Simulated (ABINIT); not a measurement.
Crystal: PtS.

```
Pt S
1.0
     3.49446    0.00000    0.00000
     0.00000    3.49446    0.00000
     0.00000    0.00000    6.11629
Pt S
2 2
Direct
  0.00000 0.50000 0.00000
  0.50000 0.00000 0.50000
  0.00000 0.00000 0.25000
  0.00000 0.00000 0.75000
```

The cell comes from a database or a generator and needn't be the stable form of this composition.

* Program: ABINIT 10.8.3 (patched build)
* Task: relaxation of cell and atoms
* Functional: LDA
* Potentials or basis: JTH PAW LDA v2.0
* Cutoff: 544 eV
* k mesh: 8 × 8 × 5
* Occupations: fermi-dirac, width 0.05 eV
* Spin: no spin polarisation

At the start: pressure -5.2 GPa; volume 18.67 Å³/atom.

Task: How do energy, volume and symmetry change on relaxing?

Result: Over 7 steps the energy falls by 10.4 meV/atom and the volume is 18.04 Å³/atom (-3.4 %); space group P4_2/mmc (No. 131, to 0.05 Å).

Step by step:
```tsv
step	energy change (eV)	largest force (eV/Å)	pressure (GPa)	volume (Å³)
1	0.0000	0.0000	-5.23	74.69
2	-0.0304	0.0000	-2.77	73.50
3	-0.0410	0.0000	0.12	72.23
4	-0.0412	0.0000	-0.03	72.28
5	-0.0416	0.0000	-0.20	72.30
6	-0.0418	0.0000	-0.16	72.24
7	-0.0418	0.0000	-0.04	72.17
```

Final structure:
```
Pt S
1.0
     3.45003    0.00000    0.00000
     0.00000    3.45003    0.00000
     0.00000    0.00000    6.06337
Pt S
2 2
Direct
  0.00000 0.50000 0.00000
  0.50000 0.00000 0.50000
  0.00000 0.00000 0.25000
  0.00000 0.00000 0.75000
```

Caveat: the atomic spheres overlap.

The LDA cell relaxation behind this (4 atoms in its input) took 8.4 min (wall time) on one thread of Arm Neoverse V2. Launch command: `abinit run.abi > log 2>&1`. The host was shared with other jobs, which can slow a run.
